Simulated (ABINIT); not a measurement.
# LiTiTe2 (P-3m1) in ABINIT: equation of state

Aim: energy against volume of LiTiTe2 in PBE, for its equilibrium volume and stiffness.

All numbers are computed with ABINIT 10.8.3 (patched build); they aren't measurements. Logs are shortened: lines on timing, memory, paths and dates and some standing lists are left out, and cuts for length are marked. The log counts tension as positive stress, the text compression.

### Step 1. The crystal as given

The structure is trigonal, space group P-3m1 (No. 164). Conventional cell: a = 4.002 Å, b = 4.002 Å, c = 6.879 Å, α = 90.00°, β = 90.00°, γ = 120.00°. Te (site symmetry 3m) has 3 Ti at 2.83 Å and 3 Li at 2.93 Å as nearest neighbours. Ti (site symmetry -3m) has 6 Te at 2.83 Å as nearest neighbours. Li (site symmetry -3m) is surrounded by 6 Te at 2.93 Å.

The cell comes from a database or a generator and needn't be the stable form of this composition.

### Step 2. Equation of state, PBE

run.abi

```
ndtset 7
getwfk -1
scalecart1 3*0.9795861087
scalecart2 3*0.9864848297
scalecart3 3*0.9932883884
scalecart4 3*1.0000000000
scalecart5 3*1.0066227096
scalecart6 3*1.0131594038
scalecart7 3*1.0196128224

pp_dirpath "./"
pseudos "Te.GGA_PBE-JTH.xml, Ti.GGA_PBE-JTH.xml, Li.GGA_PBE-JTH.xml"

acell 4.0021455302 4.0021455302 6.87854798 Angstrom
rprim
     1.0000000000     0.0000000000     0.0000000000
    -0.5000000000     0.8660254038     0.0000000000
     0.0000000000     0.0000000000     1.0000000000
ntypat 3
znucl 52 22 3
natom 4
typat 1 1 2 3
xred
     0.6666666667     0.3333333333     0.7613636500
     0.3333333333     0.6666666667     0.2386363500
     0.0000000000     0.0000000000     0.0000000000
     0.0000000000     0.0000000000     0.5000000000

ecut 15.0
pawecutdg 30.0

kptopt 1
ngkpt 8 8 4
nshiftk 1
shiftk 0.0 0.0 0.0

ixc 11

nband 18
occopt 3
tsmear 0.00183747

nstep 100
tolvrs 1.0e-9

iomode 3
prtwf 1
prtden 0
prteig 0
prtebands 0
enunit 1
```

Potentials or basis: JTH PAW PBE v2.0.

Run with:

```console
$ abinit run.abi > log 2>&1
```

run.abo:

```text
.Version 10.8.3 of ABINIT
 DATASET    1 : space group P-3 m 1 (#164); Bravais hP (primitive hexag.)
================================================================================
 Values of the parameters that define the memory need for DATASET  1.
     intxc =       0    ionmov =       0      iscf =      17    lmnmax =      18
     lnmax =       6     mgfft =      48  mpssoang =       3    mqgrid =    3140
     natom =       4  nloc_mem =       2    nspden =       1   nspinor =       1
    nsppol =       1      nsym =      12    n1xccc =       1    ntypat =       3
    occopt =       3   xclevel =       2
       mpw =        1702          nfft =       34992          nkpt =          35
 PAW method is used; the additional fine FFT grid is defined by:
   mgfftf=        64    nfftf =    102400
================================================================================
================================================================================
[... 71 lines left out ...]
 DATASET    7 : space group P-3 m 1 (#164); Bravais hP (primitive hexag.)
================================================================================
 Values of the parameters that define the memory need for DATASET  7.
     intxc =       0    ionmov =       0      iscf =      17    lmnmax =      18
     lnmax =       6     mgfft =      48  mpssoang =       3    mqgrid =    3268
     natom =       4  nloc_mem =       2    nspden =       1   nspinor =       1
    nsppol =       1      nsym =      12    n1xccc =       1    ntypat =       3
    occopt =       3   xclevel =       2
       mpw =        1913          nfft =       43200          nkpt =          35
 PAW method is used; the additional fine FFT grid is defined by:
   mgfftf=        72    nfftf =    115200
================================================================================
================================================================================

--------------------------------------------------------------------------------
------------- Echo of variables that govern the present computation ------------
--------------------------------------------------------------------------------
 -outvars: echo values of preprocessed input variables --------
            acell      7.5629589681E+00  7.5629589681E+00  1.2998571826E+01 Bohr
              amu      1.27600000E+02  4.78800000E+01  6.94100000E+00
             ecut      1.50000000E+01 Hartree
           enunit           1
           getwfk          -1
              ixc          11
           jdtset        1    2    3    4    5    6    7
         kptrlatt        8    0    0      0    8    0      0    0    4
          kptrlen1     5.09328816E+01
          kptrlen2     5.12915757E+01
          kptrlen3     5.16453218E+01
          kptrlen4     5.19942873E+01
          kptrlen5     5.23386304E+01
          kptrlen6     5.26785011E+01
          kptrlen7     5.30140420E+01
            natom           4
            nband          18
           ndtset           7
            ngfft1         27      27      48
            ngfft2         27      27      48
            ngfft3         30      30      48
            ngfft4         30      30      48
            ngfft5         30      30      48
            ngfft6         30      30      48
            ngfft7         30      30      48
          ngfftdg1         40      40      64
          ngfftdg2         40      40      64
          ngfftdg3         40      40      64
          ngfftdg4         40      40      72
          ngfftdg5         40      40      72
          ngfftdg6         40      40      72
          ngfftdg7         40      40      72
             nkpt          35
            nstep         100
             nsym          12
           ntypat           3
           occopt           3
        pawecutdg      3.00000000E+01 Hartree
         pawxcdev           0
           prtden           0
        prtebands           0
           prteig           0
            rprim1     9.7958610870E-01  0.0000000000E+00  0.0000000000E+00
                      -4.8979305435E-01  8.4834645534E-01  0.0000000000E+00
                       0.0000000000E+00  0.0000000000E+00  9.7958610870E-01
            rprim2     9.8648482970E-01  0.0000000000E+00  0.0000000000E+00
                      -4.9324241485E-01  8.5432092298E-01  0.0000000000E+00
                       0.0000000000E+00  0.0000000000E+00  9.8648482970E-01
            rprim3     9.9328838840E-01  0.0000000000E+00  0.0000000000E+00
                      -4.9664419420E-01  8.6021297765E-01  0.0000000000E+00
                       0.0000000000E+00  0.0000000000E+00  9.9328838840E-01
            rprim4     1.0000000000E+00  0.0000000000E+00  0.0000000000E+00
                      -5.0000000000E-01  8.6602540380E-01  0.0000000000E+00
                       0.0000000000E+00  0.0000000000E+00  1.0000000000E+00
            rprim5     1.0066227096E+00  0.0000000000E+00  0.0000000000E+00
                      -5.0331135480E-01  8.7176083856E-01  0.0000000000E+00
                       0.0000000000E+00  0.0000000000E+00  1.0066227096E+00
            rprim6     1.0131594038E+00  0.0000000000E+00  0.0000000000E+00
                      -5.0657970190E-01  8.7742178179E-01  0.0000000000E+00
                       0.0000000000E+00  0.0000000000E+00  1.0131594038E+00
            rprim7     1.0196128224E+00  0.0000000000E+00  0.0000000000E+00
                      -5.0980641120E-01  8.8301060624E-01  0.0000000000E+00
                       0.0000000000E+00  0.0000000000E+00  1.0196128224E+00
          spgroup         164
           tolvrs      1.00000000E-09
           tsmear      1.83747000E-03 Hartree
            typat      1  1  2  3
           useylm           1
           xangst1     1.9602230832E+00  1.1317353248E+00  5.1301672885E+00
                       4.9378280992E-17  2.2634706495E+00  1.6079627608E+00
                       0.0000000000E+00  0.0000000000E+00  0.0000000000E+00
                       0.0000000000E+00  0.0000000000E+00  3.3690650246E+00
           xangst2     1.9740279259E+00  1.1397055544E+00  5.1662964174E+00
                      -2.6401273071E-17  2.2794111088E+00  1.6192868153E+00
                       0.0000000000E+00  0.0000000000E+00  0.0000000000E+00
                       0.0000000000E+00  0.0000000000E+00  3.3927916163E+00
           xangst3     1.9876423419E+00  1.1475658412E+00  5.2019271741E+00
                      -7.3557543091E-17  2.2951316824E+00  1.6304546635E+00
                       0.0000000000E+00  0.0000000000E+00  0.0000000000E+00
                       0.0000000000E+00  0.0000000000E+00  3.4161909188E+00
           xangst4     2.0010727651E+00  1.1553198996E+00  5.2370763968E+00
                       4.4860680606E-16  2.3106397992E+00  1.6414715832E+00
                       0.0000000000E+00  0.0000000000E+00  0.0000000000E+00
                       0.0000000000E+00  0.0000000000E+00  3.4392739900E+00
           xangst5     2.0143252889E+00  1.1629712478E+00  5.2717600329E+00
                      -1.8944763029E-17  2.3259424956E+00  1.6523425729E+00
                       0.0000000000E+00  0.0000000000E+00  0.0000000000E+00
                       0.0000000000E+00  0.0000000000E+00  3.4620513029E+00
           xangst6     2.0274056896E+00  1.1705232207E+00  5.3059931998E+00
                      -5.4503286117E-16  2.3410464414E+00  1.6630723706E+00
[... 16 lines left out ...]
                       0.0000000000E+00  0.0000000000E+00  0.0000000000E+00
                       0.0000000000E+00  0.0000000000E+00  6.4556652303E+00
            xcart4     3.7814794841E+00  2.1832381981E+00  9.8966400903E+00
                       8.4774400167E-16  4.3664763962E+00  3.1019317358E+00
                       0.0000000000E+00  0.0000000000E+00  0.0000000000E+00
                       0.0000000000E+00  0.0000000000E+00  6.4992859131E+00
            xcart5     3.8065231245E+00  2.1976971507E+00  9.9621826637E+00
                      -3.5800413646E-17  4.3953943013E+00  3.1224749289E+00
                       0.0000000000E+00  0.0000000000E+00  0.0000000000E+00
                       0.0000000000E+00  0.0000000000E+00  6.5423287963E+00
            xcart6     3.8312414995E+00  2.2119683111E+00  1.0026873974E+01
                      -1.0299628372E-15  4.4239366223E+00  3.1427513081E+00
                       0.0000000000E+00  0.0000000000E+00  0.0000000000E+00
                       0.0000000000E+00  0.0000000000E+00  6.5848126408E+00
            xcart7     3.8556449696E+00  2.2260576611E+00  1.0090741135E+01
                      -1.7474078303E-16  4.4521153223E+00  3.1627693720E+00
                       0.0000000000E+00  0.0000000000E+00  0.0000000000E+00
                       0.0000000000E+00  0.0000000000E+00  6.6267552534E+00
             xred      6.6666666667E-01  3.3333333333E-01  7.6136365000E-01
                       3.3333333333E-01  6.6666666667E-01  2.3863635000E-01
                       0.0000000000E+00  0.0000000000E+00  0.0000000000E+00
                       0.0000000000E+00  0.0000000000E+00  5.0000000000E-01
            znucl       52.00000   22.00000    3.00000

================================================================================

 chkinp: Checking input parameters for consistency, jdtset=   1.

 chkinp: Checking input parameters for consistency, jdtset=   2.

 chkinp: Checking input parameters for consistency, jdtset=   3.

 chkinp: Checking input parameters for consistency, jdtset=   4.
[... 56 lines left out ...]
- pspini: atom type   3  psp file is ./Li.GGA_PBE-JTH.xml
 Pseudopotential format is: paw10
 basis_size (lnmax)=  5 (lmn_size=  9), orbitals=   0   0   0   1   1
 Spheres core radius: rc_sph= 1.60264751
 Shapefunction is BESSEL type: shapef(r,l)=aa(1,l)*jl(q(1,l)*r)+aa(2,l)*jl(q(2,l)*r)
 Radius for shape functions =  1.30023672
 Compensation charge density is not taken into account in XC energy/potential

   6.79178506E+03                                ecore*ucvol(ha*bohr**3)
--------------------------------------------------------------------------------

[... 7 lines left out ...]

     iter   Etot(hartree)      deltaE(h)  residm     nres2
 ETOT  1  -80.949866304778    -8.095E+01 6.272E+00 7.880E+00
 ETOT  2  -82.944633826038    -1.995E+00 1.202E-01 3.714E+00
 ETOT  3  -82.937196797206     7.437E-03 3.238E-02 1.514E+00
 ETOT  4  -82.932922206946     4.275E-03 2.438E-02 2.255E-01
 ETOT  5  -82.933061822879    -1.396E-04 9.695E-03 2.883E-01
 ETOT  6  -82.932042115570     1.020E-03 1.939E-03 3.252E-03
 ETOT  7  -82.932132804151    -9.069E-05 7.201E-04 1.382E-03
 ETOT  8  -82.932131867944     9.362E-07 1.844E-04 5.172E-04
 ETOT  9  -82.932130533732     1.334E-06 1.022E-04 1.789E-05
 ETOT 10  -82.932130586401    -5.267E-08 6.518E-05 4.398E-07
 ETOT 11  -82.932130589154    -2.753E-09 2.751E-05 4.335E-07
[... 1485 lines left out ...]
 Cartesian components of stress tensor (hartree/bohr^3)
  sigma(1 1)=  1.27251843E-04  sigma(3 2)=  0.00000000E+00
  sigma(2 2)=  1.27251842E-04  sigma(3 1)=  0.00000000E+00
  sigma(3 3)=  9.57792229E-05  sigma(2 1)=  0.00000000E+00

-Cartesian components of stress tensor (GPa)         [Pressure= -3.4352E+00 GPa]
- sigma(1 1)=  3.74387846E+00  sigma(3 2)=  0.00000000E+00
- sigma(2 2)=  3.74387845E+00  sigma(3 1)=  0.00000000E+00
- sigma(3 3)=  2.81792203E+00  sigma(2 1)=  0.00000000E+00

== END DATASET(S) ==============================================================
================================================================================

 -outvars: echo values of variables after computation  --------
            acell      7.5629589681E+00  7.5629589681E+00  1.2998571826E+01 Bohr
           etotal1    -8.2932130588E+01
           etotal2    -8.2933134127E+01
           etotal3    -8.2933565040E+01
           etotal4    -8.2933477961E+01
           etotal5    -8.2932933640E+01
           etotal6    -8.2931975140E+01
           etotal7    -8.2930644886E+01
            fcart1     1.0903502518E-28  3.9869220719E-28 -8.5821648071E-03
                      -3.6345008392E-29 -3.5672460643E-28  8.5821648071E-03
                      -3.6345008392E-29 -2.0983800378E-29  4.3368086899E-19
                      -3.6345008392E-29 -2.0983800378E-29  4.3368086899E-19
            fcart2     1.0827251754E-28  3.1255583572E-28 -5.7874513754E-03
                      -3.6090839179E-29 -4.3757817001E-28  5.7874513754E-03
                      -3.6090839179E-29  6.2511167145E-29 -0.0000000000E+00
                      -3.6090839179E-29  6.2511167145E-29 -0.0000000000E+00
            fcart3    -0.0000000000E+00  1.6555465340E-28 -3.2158212738E-03
                      -0.0000000000E+00 -1.6555465340E-28  3.2158212738E-03
                      -0.0000000000E+00 -0.0000000000E+00 -0.0000000000E+00
                      -0.0000000000E+00 -0.0000000000E+00 -0.0000000000E+00
            fcart4     1.4241226137E-28 -3.2888702974E-28 -8.3216356303E-04
                      -1.4241226137E-28  1.6444351487E-28  8.3216356303E-04
                      -0.0000000000E+00  8.2221757434E-29 -0.0000000000E+00
[... 58 lines left out ...]
                       0.0000000000E+00  0.0000000000E+00  0.0000000000E+00
                       0.0000000000E+00  0.0000000000E+00  3.4161909188E+00
           xangst4     2.0010727651E+00  1.1553198996E+00  5.2370763968E+00
                       4.4860680606E-16  2.3106397992E+00  1.6414715832E+00
                       0.0000000000E+00  0.0000000000E+00  0.0000000000E+00
                       0.0000000000E+00  0.0000000000E+00  3.4392739900E+00
           xangst5     2.0143252889E+00  1.1629712478E+00  5.2717600329E+00
                      -1.8944763029E-17  2.3259424956E+00  1.6523425729E+00
                       0.0000000000E+00  0.0000000000E+00  0.0000000000E+00
                       0.0000000000E+00  0.0000000000E+00  3.4620513029E+00
           xangst6     2.0274056896E+00  1.1705232207E+00  5.3059931998E+00
                      -5.4503286117E-16  2.3410464414E+00  1.6630723706E+00
                       0.0000000000E+00  0.0000000000E+00  0.0000000000E+00
                       0.0000000000E+00  0.0000000000E+00  3.4845327852E+00
           xangst7     2.0403194499E+00  1.1779789836E+00  5.3397902460E+00
                      -9.2468840133E-17  2.3559579673E+00  1.6736654739E+00
                       0.0000000000E+00  0.0000000000E+00  0.0000000000E+00
                       0.0000000000E+00  0.0000000000E+00  3.5067278600E+00
             xred      6.6666666667E-01  3.3333333333E-01  7.6136365000E-01
                       3.3333333333E-01  6.6666666667E-01  2.3863635000E-01
                       0.0000000000E+00  0.0000000000E+00  0.0000000000E+00
                       0.0000000000E+00  0.0000000000E+00  5.0000000000E-01
 Calculation completed.
```

Wall time 5.2 min (1 thread of Arm Neoverse V1, shared host); peak memory 0.18 GiB.

What came out:

- Equilibrium volume: 23.53 Å³/atom
- Bulk modulus at fixed shape and positions: 56 GPa
- Pressure derivative of the bulk modulus: 4.4

Energy against volume, from the lowest point:
```csv
volume (Å³/atom),energy (meV/atom)
22.422,9.76
22.899,2.93
23.376,0.00
23.854,0.59
24.331,4.30
24.808,10.82
25.285,19.87
```

Caveat: pressures at fixed basis lie under the slope of the energies; the cell was scaled at fixed shape and fractional positions, which overstates the stiffness of a crystal with free parameters, most of all of layers and chains. The run has no spin-orbit coupling, so splittings on Te are missing.
